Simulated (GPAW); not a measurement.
# Ta (Im-3m) in GPAW: further runs, part 3 of 3

GPAW 26.7.0.

## 5. Band structure, SCAN, spin-orbit coupling, no magnetisation

run.py reads:

```python
import numpy as np
from ase import Atoms
from ase.dft.bandgap import bandgap
from ase.io import write
from ase.units import GPa
from gpaw import GPAW, PW
from gpaw.spinorbit import soc_eigenstates

atoms = Atoms(['Ta'],
              cell=[[-1.65128, 1.65128, 1.65128],
                    [1.65128, -1.65128, 1.65128],
                    [1.65128, 1.65128, -1.65128]],
              scaled_positions=[[0.0, 0.0, 0.0]],
              pbc=True)

calc = GPAW(mode=PW(600),
            xc='MGGA_X_SCAN+MGGA_C_SCAN',
            kpts={'size': (11, 11, 11), 'gamma': True},
            occupations={'name': 'fermi-dirac', 'width': 0.05},
            nbands=15,
            convergence={'density': 1e-05, 'energy': 1e-05},
            maxiter=150,
            txt='gpaw.txt')
atoms.calc = calc
energy = atoms.get_potential_energy()
forces = atoms.get_forces()
stress = atoms.get_stress()
calc.write('gs.gpw')
write('result.traj', atoms)
print(f'Energy: {energy:.6f} eV')
print('Forces (eV/A):')
print(forces.round(4))
print('Stress (GPa):', (stress / GPa).round(3))
print('Fermi level:', round(calc.get_fermi_level(), 4), 'eV')
print(f'Gap: {bandgap(calc)[0]:.4f} eV, direct: {bandgap(calc, direct=True)[0]:.4f} eV')

path = atoms.cell.bandpath('GHNGPH,PN', npoints=80, eps=1e-4)
bs_calc = calc.fixed_density(kpts=path, symmetry='off', nbands=23,
                             convergence={'bands': 'CBM+6.0', 'eigenstates': 1e-6}, txt='bands.txt')
bs = bs_calc.band_structure()
bs.write('bs.json')
print(f'Gap on the path: {bandgap(bs_calc)[0]:.4f} eV')

soc = soc_eigenstates(bs_calc, theta=0, phi=0, ignore_xc_potential=True)
np.savetxt('soc_bands.dat', soc.eigenvalues(), fmt='%.4f')
mesh = soc_eigenstates('gs.gpw', theta=0, phi=0, ignore_xc_potential=True)
np.savetxt('soc_mesh.dat', mesh.eigenvalues(), fmt='%.4f')
print('Fermi level with spin-orbit coupling:', round(mesh.fermi_level, 4), 'eV')
```

Potentials or basis: GPAW PAW data sets (gpaw-data 1.2.1), pw.

On the command line:

```
> OMP_NUM_THREADS=1 python run.py
```

gpaw.txt:

```text
__  _  _
 | _ |_)|_||  |
 |__||  | ||/\| - 26.7.0

Input parameters:
  mode=PW(ecut=600.0),
  convergence={'density': 1e-05, 'energy': 1e-05},
  kpts=MonkhorstPack(size=(11, 11, 11), gamma=True),
  maxiter=150,
  nbands=15,
  occupations=Occupations(name='fermi-dirac', width=0.05),
  xc=XC(name='MGGA_X_SCAN+MGGA_C_SCAN')

Diagonalizing LCAO Hamiltonian
Converting LCAO to pw mode

       Ta

Atoms  # Å, Bohr magnetons
|   | symbol |        x |        y |        z |    initial magnetic moments |
|---|--------|----------|----------|----------|-----------------------------|
| 0 |     Ta | 0.000000 | 0.000000 | 0.000000 | ( 0.0000,  0.0000,  0.0000) |

Unit cell  # Å
| periodic |         x |         y |         z |  lengths |     angles |
|----------|-----------|-----------|-----------|----------|------------|
|      yes | -1.651280 |  1.651280 |  1.651280 | 2.860101 | 109.471221 |
|      yes |  1.651280 | -1.651280 |  1.651280 | 2.860101 | 109.471221 |
|      yes |  1.651280 |  1.651280 | -1.651280 | 2.860101 | 109.471221 |

Number of symmetries: 48
[... 177 lines left out ...]
  Kinetic:           6.736643
  Coulomb:          -7.158568
  Zero:             -0.297465
  External:          0.000000
  Xc:              -43.104348
  Entropy:          -0.008170
  Spinorbit:         0.000000
  ----------------------------
  Free energy:     -43.831908
  Extrapolated:    -43.827823

dipole moment: (-5.940959, -5.940959, -5.940959)  # |e|*Ang

Fermi level: 11.490
Eigenvalues  # (at kpt = [0.000, 0.000, 0.000])
| band index |      eig [eV] | occ [0-2] |
|------------|---------------|-----------|
|          0 |       -56.363 |     2.000 |
|          1 |       -21.942 |     2.000 |
|          2 |       -21.942 |     2.000 |
|          3 |       -21.942 |     2.000 |
|          4 |         3.143 |     2.000 |
|          5 |        12.201 |     0.000 |
|          6 |        12.201 |     0.000 |
|          7 |        12.201 |     0.000 |
|          8 |        15.809 |     0.000 |
|          9 |        15.809 |     0.000 |
|         10 |        27.340 |     0.000 |
|         11 |        27.340 |     0.000 |
|         12 |        27.340 |     0.000 |
|        ... |               |           |
|         14 |        38.712 |     0.000 |

No gap
No difference between direct/indirect transitions

Forces  # eV/Ang
|       x |        y |       z |
|---------|----------|---------|
| 0.00000 | -0.00000 | 0.00000 |  # Ta   0

Stress tensor  # eV/Ang^3
|        x |        y |        z |
|----------|----------|----------|
| 0.031115 | 0.000000 | 0.000000 |
| 0.000000 | 0.031115 | 0.000000 |
| 0.000000 | 0.000000 | 0.031115 |

# Writing to gs.gpw (mode='')
```

stdout:

```text
Energy: -43.827823 eV
Forces (eV/A):
[[ 0. -0.  0.]]
Stress (GPa): [4.985 4.985 4.985 0.    0.    0.   ]
Fermi level: 11.49 eV
Gap: 0.0000 eV, direct: 0.0000 eV
Gap on the path: 0.0000 eV
Fermi level with spin-orbit coupling: 11.5071 eV
```

bands.txt:

```text
Diagonalizing LCAO Hamiltonian
Converting LCAO to pw mode
convergence criteria:
- Maximum integral of absolute [eigenst]ate change: 1e-06 eV^2 / valence electron
maximum number of iterations: 150

SCF iterations
|iter     | |      energy | eigst |  dens |
|---------|-|-------------|-------|-------|
[... 85 lines left out ...]
         [ 0.19444444,  0.19444444,  0.30555556],
         [ 0.16666667,  0.16666667,  0.33333333],
         [ 0.13888889,  0.13888889,  0.36111111],
         [ 0.11111111,  0.11111111,  0.38888889],
         [ 0.08333333,  0.08333333,  0.41666667],
         [ 0.05555556,  0.05555556,  0.44444444],
         [ 0.02777778,  0.02777778,  0.47222222],
         [ 0.        ,  0.        ,  0.5       ]])),
  maxiter=150,
  nbands=23,
  occupations=Occupations(name='fermi-dirac', width=0.05),
  symmetry=Symmetry(point_group=False, time_reversal=False),
  xc=XC(name='MGGA_X_SCAN+MGGA_C_SCAN')
```

Results:

| Quantity | Value |
| --- | --- |
| Free energy | -43.8319 eV |
| Pressure | -5.0 GPa |
| Band gap along the path | none (metal or under the smearing width) |

Levels at the corners of the path, in eV from the Fermi level:
```csv
point,band 10,band 11,band 12,band 13,band 14,band 15
Γ,-8.36,0.52,0.52,0.52,0.52,0.95
H,-3.84,-3.84,-3.84,6.91,6.91,6.91
N,-4.60,-1.68,-1.68,1.73,1.74,4.07
Γ,-8.36,0.52,0.52,0.52,0.52,0.95
P,-1.83,-0.99,-0.99,-0.99,-0.99,5.39
H,-3.84,-3.84,-3.84,6.91,6.91,6.91
P,-1.83,-0.99,-0.99,-0.99,-0.99,5.39
N,-4.60,-1.68,-1.68,1.73,1.74,4.07
```

Caveat: spin-orbit coupling was added after a scalar SCF, so levels and gaps hold it while energy, forces, pressure and moments don't; this program's spin-orbit splittings come out too wide for heavy elements; the PAW data sets were made with another functional, which shifts forces and pressure a little.

## 6. Equation of state, vdW-DF

run.py reads:

```python
from ase import Atoms
from ase.eos import EquationOfState
from ase.io import Trajectory
from ase.units import GPa
from gpaw import GPAW, PW

atoms = Atoms(['Ta'],
              cell=[[-1.65128, 1.65128, 1.65128],
                    [1.65128, -1.65128, 1.65128],
                    [1.65128, 1.65128, -1.65128]],
              scaled_positions=[[0.0, 0.0, 0.0]],
              pbc=True)

traj = Trajectory('eos.traj', 'w')
volumes, energies = [], []
for x in [0.94, 0.96, 0.98, 1.0, 1.02, 1.04, 1.06]:
    a = atoms.copy()
    a.set_cell(atoms.cell * x**(1 / 3), scale_atoms=True)
    calc = GPAW(mode=PW(600),
                xc={'name': 'vdW-DF', 'backend': 'libvdwxc'},
                kpts={'size': (11, 11, 11), 'gamma': True},
                occupations={'name': 'fermi-dirac', 'width': 0.05},
                nbands=15,
                convergence={'density': 1e-05, 'energy': 1e-05},
                maxiter=150,
                txt=f'eos-{x:.2f}.txt')
    a.calc = calc
    energies.append(a.get_potential_energy(force_consistent=True))
    volumes.append(a.get_volume())
    calc.write(f'eos-{x:.2f}.gpw')
    traj.write(a)
    print(f'{x:.2f} {volumes[-1]:10.4f} A^3 {energies[-1]:14.6f} eV', flush=True)

v0, e0, B = EquationOfState(volumes, energies, eos='birchmurnaghan').fit()
print(f'V0 = {v0:.4f} A^3, E0 = {e0:.6f} eV, B0 = {B / GPa:.2f} GPa')
```

Potentials or basis: GPAW PAW data sets (gpaw-data 1.2.1), pw.

On the command line:

```
> OMP_NUM_THREADS=1 python run.py
```

It converged, with:

- Equilibrium volume: 19.02 Å³/atom (rough: see the caveat)
- Bulk modulus: 180 GPa (rough)

Energy against volume, from the lowest point:
```csv
volume (Å³/atom),energy (meV/atom)
16.930,157.64
17.290,104.13
17.650,62.71
18.010,32.81
18.371,13.03
18.731,2.38
19.091,0.00
```

Caveat: the minimum lies near or beyond the end of the volumes run; the PAW data sets were made with another functional, which shifts forces and pressure a little. The run has no spin-orbit coupling, so splittings on Ta are missing.

## 7. Summary

| task | level | spin | older calculator (legacy_gpaw) | band path | band points | spin axis theta (degrees) | spin axis phi (degrees) | pressure (GPa) |
| --- | --- | --- | --- | --- | --- | --- | --- | --- |
| equation of state | PBE+D3 | off | - | - | - | - | - | - |
| band structure | optB88-vdW | SOC, no magnetisation | yes | GHNGPH,PN | 80 | 54.7 | 45 | - |
| band structure | r2SCAN | SOC, no magnetisation | - | GHNGPH,PN | 60 | 90 | 45 | 1.2 |
| band structure | SCAN | SOC, no magnetisation | - | GHNGPH,PN | 80 | 0 | 0 | -5.0 |
| equation of state | vdW-DF | off | - | - | - | - | - | - |

Alike in all rows: potentials or basis GPAW PAW data sets (gpaw-data 1.2.1), pw; cell as given; k mesh 11 × 11 × 11; cutoff (eV) 600; smearing fermi-dirac 0.05 eV.

Caveats: the PAW data sets were made with another functional, which shifts forces and pressure a little (some runs); spin-orbit coupling was added after a scalar SCF, so levels and gaps hold it while energy, forces, pressure and moments don't (some runs); this program's spin-orbit splittings come out too wide for heavy elements (some runs); the minimum lies near or beyond the end of the volumes run (some runs).

Total energies depend on the potentials used, so only differences within one code and one set of settings carry meaning.

## 8. Against experiment

Step 2. Against the measured bulk modulus of Ta, 194 GPa (quoted in “Refinement of the equation of state of tantalum”, 2004, arxiv:cond-mat/0403080), the calculated 213 GPa is off by +9.8 %. The fit is for a static lattice scaled at fixed shape and fixed fractional positions.
